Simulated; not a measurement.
# SnSe (Fm-3m): a series of runs

One crystal, SnSe, is run at these levels: LDA; tasks: single point, equation of state.

Program: an electronic-structure code. These are calculated values, not measurements. Logs are shortened: lines on timing, memory, paths and dates and some standing lists are left out, and cuts for length are marked.

### 1 The structure

It takes space group Fm-3m (No. 225, cubic). The conventional cell has a = 6.020 Å, b = 6.020 Å, c = 6.020 Å, α = 90.00°, β = 90.00°, γ = 90.00°. Around Sn (site symmetry m-3m) lie 6 Se at 3.01 Å. Se (site symmetry m-3m) has 6 Sn at 3.01 Å as nearest neighbours.

Measurements of this composition are mostly on another form, of space group No. 62.

### 2 Single point, LDA, 25.63 Å³/atom (volume scaled by 0.94)

The input, input.yaml:

```yaml
crystal:
  lattice:
    - [0.0, 2.9485541872, 2.9485541872]
    - [2.9485541872, 0.0, 2.9485541872]
    - [2.9485541872, 2.9485541872, 0.0]
  atoms:
    - { symbol: Sn, position: [0.0, 0.0, 0.0] }
    - { symbol: Se, position: [0.5, 0.5, 0.5] }
hamiltonian:
  xc: lda
  pseudopotentials: { kind: paw }
kpoints:
  mp_grid: { grid: [8, 8, 8] }
scf:
  occupations: { method: fermi_dirac, width: 0.05 }
output:
  forces: true
  stress: true
  eigenvalues: true
```

Potentials or basis: built-in PAW.

On the command line:

```
> dft run input.yaml --threads 2 --pin off --max-ram 5120MiB --backend cpu --events-out ev --progress --plain --runs-dir out
```

Standard output:

```text
Warning: RAYON_NUM_THREADS=2 ignored (pool sized by the plan → 2); use --threads N
Engine: dft, aarch64-unknown-linux-gnu
Pseudopotentials: kind: paw
Pseudopotential: Sn, paw, valence charge 14, recommended cutoff 420 eV (normal), Sn.paw
Pseudopotential: Se, paw, valence charge 16, recommended cutoff 420 eV (normal), Se.paw
Functional definition: SPW92
  exchange = slater_x
  correlation = pw_c
Crystal: 2 atoms, lattice volume = 51.269 Å³
Basis set: ecut = 420 eV, 965 PW (Γ)
Bands: 19, of which v1, the nominal top of the filled ones, is band 15 counted from 1 (14 counted from 0)
Symmetry: 48 space group operations
Space group: Fm-3m (ITA 225), of the structure as read, at distance tolerance 3.7e-5 Å
k-points: 29 of 512
Non-local potential: Sn, projectors of the file, l = 0: 2, l = 1: 2, l = 2: 2, l = 3: 2
Non-local potential: Se, projectors of the file, l = 0: 2, l = 1: 2, l = 2: 3, l = 3: 1
PAW form: soft (Blöchl's): semilocal exchange-correlation on the pseudo side does not see the compensation charge
PAW frozen core: Sn, regenerated for the run's functional, and the local potential with it (the file was generated under x = pbe(κ = 0.804, μ = 0.2195149727645171), c = pbe(β = 0.06672455060314922))
PAW frozen core: Se, regenerated for the run's functional, and the local potential with it (the file was generated under x = pbe(κ = 0.804, μ = 0.2195149727645171), c = pbe(β = 0.06672455060314922))
PAW one-centre angular grid: Sn, 590 points (default); XC on 64 Gauss nodes
PAW one-centre angular grid: Se, 590 points (default); XC on 64 Gauss nodes
Initial density: superposition of atomic densities (neutral atoms: chi_scale 0, normalization atom), corrected by the library's trained network
Initial wavefunctions: pseudopotential atomic-orbital guess
Functional: x = slater, c = lda
SCF iter   1: F=—  HF=-11263.664421 eV  |F-HF|=—  |Δ(HF+E_count)|=         —  Δρ=5.34e-3  dr2=7.70e-3  ethr=1.77e-3  ⟨swp⟩=5.8  Hψ=2645  notcnv=0
preconditioner: auto → none  [insulator: Δε(μ)=0.771 eV  Ē_g=17.467 eV  σ=0.050 eV  W_gap=1.00  n_scr=14 (ndim 8)  ℏωp=23.2 eV  f_vac=0.009  D(μ)=0.00/eV (n_scr^D=0)  ε∞_Penn≈2.8]
SCF iter   2: F=—  HF=-11263.659780 eV  |F-HF|=—  |Δ(HF+E_count)|=   4.64e-3  Δρ=2.05e-3  dr2=1.48e-3  ethr=2.57e-5  ⟨swp⟩=2.0  Hψ=1186  notcnv=0
SCF iter   3: F=—  HF=-11263.659266 eV  |F-HF|=—  |Δ(HF+E_count)|=   5.14e-4  Δρ=3.53e-4  dr2=7.19e-5  ethr=4.93e-6  ⟨swp⟩=2.1  Hψ=966  notcnv=0
SCF iter   4: F=—  HF=-11263.659244 eV  |F-HF|=—  |Δ(HF+E_count)|=   2.26e-5  Δρ=5.17e-5  dr2=1.85e-6  ethr=2.40e-7  ⟨swp⟩=2.0  Hψ=981  notcnv=0
iter 5 did not close the SCF: its close was put off for the readings that it lacked (scf_convergence_deferred on its scf_iter line)
SCF iter   5: F=-11263.659241 eV  HF=-11263.659241 eV  |F-HF|=2.38e-8  |Δ(HF+E_count)|=   2.41e-6  Δρ=1.88e-5  dr2=6.41e-8  ethr=6.16e-9  ⟨swp⟩=2.0  Hψ=986  notcnv=0
SCF iter   6: F=-11263.659241 eV  HF=-11263.659241 eV  |F-HF|=3.77e-9  |Δ(HF+E_count)|=   4.26e-8  Δρ=4.10e-6  dr2=4.79e-9  ethr=2.14e-10  ⟨swp⟩=3.0  Hψ=2193  notcnv=0
SCF 1 converged in 6 iterations: F = -11263.659241 eV  dr2 = 4.79e-9
SCF converged after 6 iterations
Free energy (F): -11263.659241 eV
Harris-Foulkes:  -11263.659241 eV  (|F-HF|=3.77e-9)
Internal energy: -11263.659203 eV  (E = F + TS)
E sigma→0 (E₀):  -11263.659222 eV
Entropy (-TS):   -0.000038 eV (-0.019 meV/atom)
Fermi energy:    9.914819 eV
--- Per-component energies (eV) ---
  E_band       = -462.933659
  E_kinetic    = 306.326556
  E_local      = -3235.856992  (includes V_loc(G=0)·N_el)
  E_nonlocal   = -617.501478
  E_hartree    = 1709.375445
  E_xc         = -484.095155
  E_vxc        = -198.655240  (∫ρ·V_xc dr)
  E_paw        = -5818.345229  (= ΣΔE_a)
  E_vpaw       = -135.992736  (= ΣTr[D̂ρ^β])
  E_aug_tail   = -0.000634  (compensation charges beyond the density's cutoff)
  E_ewald      = -3126.203975
  E_core_change = 2.642261  (= ΣΔE_core)
  E_smearing   = -0.000038  (= −TS)
  E_closure    = -0.000000  (closes the sum)
  Σ components = -11263.659241   (vs F -11263.659241, Δ=0.00e0)
--- Forces (eV/Å), atoms counted from 1 ---
  atom   1  Sn    -0.00000000     0.00000000     0.00000000
  atom   2  Se     0.00000000    -0.00000000    -0.00000000
  max |Σ_I F_I| component: 1.33e-29 eV/Å
--- Stress (GPa, compression-positive) ---
       -0.131022       0.000000       0.000000
       -0.000000      -0.131022      -0.000000
        0.000000       0.000000      -0.131022
  P = ⅓ Tr σ = -0.1310 GPa (-1.310 kbar)
--- Band table (eV; the first three rows and the last of 29) ---
  k-point 0: bands = ["-38.3186", "-38.3186", "-38.3163", "-38.3163", "-38.3163", "-11.8174", "-11.8174", "-11.8126", "-11.8126", "-11.8126", "-4.6616", "4.6415", "7.3263", "7.3263", "7.3263", "14.1189", "14.1189", "14.1189", "15.4835"]
  k-point 1: bands = ["-38.3186", "-38.3186", "-38.3163", "-38.3163", "-38.3163", "-11.8186", "-11.8186", "-11.8122", "-11.8105", "-11.8105", "-4.5391", "3.9497", "7.3478", "7.3478", "7.8711", "13.1788", "13.3213", "13.3213", "15.4591"]
  k-point 2: bands = ["-38.3186", "-38.3186", "-38.3162", "-38.3162", "-38.3162", "-11.8224", "-11.8224", "-11.8112", "-11.8047", "-11.8047", "-4.2061", "2.7171", "7.4212", "7.4212", "8.6813", "11.8541", "12.0920", "12.0920", "15.7688"]
  k-point 28: bands = ["-38.3186", "-38.3185", "-38.3162", "-38.3162", "-38.3161", "-11.8458", "-11.8166", "-11.8057", "-11.8057", "-11.7892", "-3.2194", "2.4777", "4.5886", "4.5886", "8.8747", "11.1286", "14.5011", "14.5011", "17.0639"]
```

Run time: 0.94 s. Hardware: 2 threads of Arm Neoverse V1, shared host; peak memory 0.32 GiB.

What came out:

- Free energy: -11263.6592 eV
- Pressure: -0.1 GPa
- Band gap on the k mesh: 0.78 eV, indirect (least direct gap 0.89 eV)

Caveat: spin-orbit coupling is left out, which moves the levels of the heavy elements; the PAW data sets come from PBE, with cores solved anew for the run's functional, which leaves a small shift of forces and pressure.

### 3 Single point, LDA, 26.18 Å³/atom (volume scaled by 0.96)

Changes to input.yaml since step 2:

```diff
@@ -2,5 +2,5 @@
   lattice:
-    - [0.0, 2.9485541872, 2.9485541872]
-    - [2.9485541872, 0.0, 2.9485541872]
-    - [2.9485541872, 2.9485541872, 0.0]
+    - [0.0, 2.9693193375, 2.9693193375]
+    - [2.9693193375, 0.0, 2.9693193375]
+    - [2.9693193375, 2.9693193375, 0.0]
   atoms:
```

Potentials or basis: built-in PAW.

On the command line:

```
> dft run input.yaml --threads 2 --pin off --max-ram 5120MiB --backend cpu --events-out ev --progress --plain --runs-dir out
```

It took 0.96 s on 2 threads of Arm Neoverse V1, shared host; peak memory 0.32 GiB.

The run converged. Its results:

* Free energy: -11263.6542 eV
* Pressure: -1.3 GPa
* Band gap on the k mesh: 0.75 eV, indirect (least direct gap 0.79 eV)

Caveat: spin-orbit coupling is left out, which moves the levels of the heavy elements; the PAW data sets come from PBE, with cores solved anew for the run's functional, which leaves a small shift of forces and pressure.

### 4 Single point, LDA, 26.73 Å³/atom (volume scaled by 0.98)

Changes to input.yaml since step 3:

```diff
@@ -2,5 +2,5 @@
   lattice:
-    - [0.0, 2.9693193375, 2.9693193375]
-    - [2.9693193375, 0.0, 2.9693193375]
-    - [2.9693193375, 2.9693193375, 0.0]
+    - [0.0, 2.989798049, 2.989798049]
+    - [2.989798049, 0.0, 2.989798049]
+    - [2.989798049, 2.989798049, 0.0]
   atoms:
@@ -19 +19,5 @@
   eigenvalues: true
+  write_density: true
+  write_potential: true
+  elf: true
+  volumetric_format: npy
```

On the command line:

```
> dft run input.yaml --threads 2 --pin off --max-ram 5120MiB --backend cpu --events-out ev --progress --plain --runs-dir out
```

Wall time 1.3 s (2 threads of Arm Neoverse V1, shared host); peak memory 0.33 GiB.

Results (log left out):

```yaml
Free_energy: -11263.6414 eV
Pressure: -2.4 GPa
Band_gap_on_the_k_mesh: 0.70 eV, direct
```

Caveat: spin-orbit coupling is left out, which moves the levels of the heavy elements; the PAW data sets come from PBE, with cores solved anew for the run's functional, which leaves a small shift of forces and pressure.

### 5 Single point, LDA, 27.27 Å³/atom

The input, input.yaml:

```yaml
crystal:
  lattice:
    - [0.0, 3.01, 3.01]
    - [3.01, 0.0, 3.01]
    - [3.01, 3.01, 0.0]
  atoms:
    - { symbol: Sn, position: [0.0, 0.0, 0.0] }
    - { symbol: Se, position: [0.5, 0.5, 0.5] }
hamiltonian:
  xc: lda
  pseudopotentials: { kind: paw }
kpoints:
  mp_grid: { grid: [8, 8, 8] }
scf:
  occupations: { method: fermi_dirac, width: 0.05 }
output:
  forces: true
  stress: true
  eigenvalues: true
```

On the command line:

```
> dft run input.yaml --threads 2 --pin off --max-ram 5120MiB --backend cpu --events-out ev --progress --plain --runs-dir out
```

Run time: 1 s. Hardware: 2 threads of Arm Neoverse V1, shared host; peak memory 0.32 GiB.

It converged, with:

- Free energy: -11263.6217 eV
- Pressure: -3.4 GPa
- Band gap on the k mesh: 0.61 eV, direct

Caveat: spin-orbit coupling is left out, which moves the levels of the heavy elements; the PAW data sets come from PBE, with cores solved anew for the run's functional, which leaves a small shift of forces and pressure.

### 6 Single point, LDA, 27.82 Å³/atom (volume scaled by 1.02)

Changes to input.yaml since step 5:

```diff
@@ -2,5 +2,5 @@
   lattice:
-    - [0.0, 3.01, 3.01]
-    - [3.01, 0.0, 3.01]
-    - [3.01, 3.01, 0.0]
+    - [0.0, 3.0299343558, 3.0299343558]
+    - [3.0299343558, 0.0, 3.0299343558]
+    - [3.0299343558, 3.0299343558, 0.0]
   atoms:
@@ -19 +19,5 @@
   eigenvalues: true
+  write_density: true
+  write_potential: true
+  elf: true
+  volumetric_format: npy
```

Potentials or basis: built-in PAW.

On the command line:

```
> dft run input.yaml --threads 2 --pin off --max-ram 5120MiB --backend cpu --events-out ev --progress --plain --runs-dir out
```

Run time: 1.3 s. Hardware: 2 threads of Arm Neoverse V1, shared host; peak memory 0.33 GiB.

It converged, with:

```
Free energy            : -11263.5959 eV
Pressure               : -4.2 GPa
Band gap on the k mesh : 0.53 eV, direct
```

Caveat: spin-orbit coupling is left out, which moves the levels of the heavy elements; the PAW data sets come from PBE, with cores solved anew for the run's functional, which leaves a small shift of forces and pressure.

### 7 Single point, LDA, 28.36 Å³/atom (volume scaled by 1.04)

Changes to input.yaml since step 6:

```diff
@@ -2,5 +2,5 @@
   lattice:
-    - [0.0, 3.0299343558, 3.0299343558]
-    - [3.0299343558, 0.0, 3.0299343558]
-    - [3.0299343558, 3.0299343558, 0.0]
+    - [0.0, 3.0496098055, 3.0496098055]
+    - [3.0496098055, 0.0, 3.0496098055]
+    - [3.0496098055, 3.0496098055, 0.0]
   atoms:
```

On the command line:

```
> dft run input.yaml --threads 2 --pin off --max-ram 5120MiB --backend cpu --events-out ev --progress --plain --runs-dir out
```

Wall time 1.4 s (2 threads of Arm Neoverse V1, shared host); peak memory 0.33 GiB.

The run converged. Its results:

- Free energy: -11263.5646 eV
- Pressure: -5.0 GPa
- Band gap on the k mesh: 0.45 eV, direct

Caveat: spin-orbit coupling is left out, which moves the levels of the heavy elements; the PAW data sets come from PBE, with cores solved anew for the run's functional, which leaves a small shift of forces and pressure.

### 8 Single point, LDA, 28.91 Å³/atom (volume scaled by 1.06)

Changes to input.yaml since step 7:

```diff
@@ -2,5 +2,5 @@
   lattice:
-    - [0.0, 3.0496098055, 3.0496098055]
-    - [3.0496098055, 0.0, 3.0496098055]
-    - [3.0496098055, 3.0496098055, 0.0]
+    - [0.0, 3.0690345955, 3.0690345955]
+    - [3.0690345955, 0.0, 3.0690345955]
+    - [3.0690345955, 3.0690345955, 0.0]
   atoms:
```

On the command line:

```
> dft run input.yaml --threads 2 --pin off --max-ram 5120MiB --backend cpu --events-out ev --progress --plain --runs-dir out
```

Run time: 1.4 s. Hardware: 2 threads of Arm Neoverse V1, shared host; peak memory 0.33 GiB.

Results (log left out):

- Free energy: -11263.5284 eV
- Pressure: -5.7 GPa
- Band gap on the k mesh: 0.38 eV, direct

Caveat: spin-orbit coupling is left out, which moves the levels of the heavy elements; the PAW data sets come from PBE, with cores solved anew for the run's functional, which leaves a small shift of forces and pressure.

### 9 Equation of state, LDA

Potentials or basis: built-in PAW.

This step only gathers the single runs of the series.

Results:

| Item | Value |
| --- | --- |
| Equilibrium volume | 25.58 Å³/atom (rough: see the caveat) |
| Bulk modulus | 60 GPa (rough) |

Energy against volume, from the lowest point:
```csv
volume (Å³/atom),energy (meV/atom)
25.635,0.00
26.180,2.52
26.725,8.92
27.271,18.75
27.816,31.68
28.362,47.33
28.907,65.44
```

Caveat: the minimum lies near or beyond the end of the volumes run.
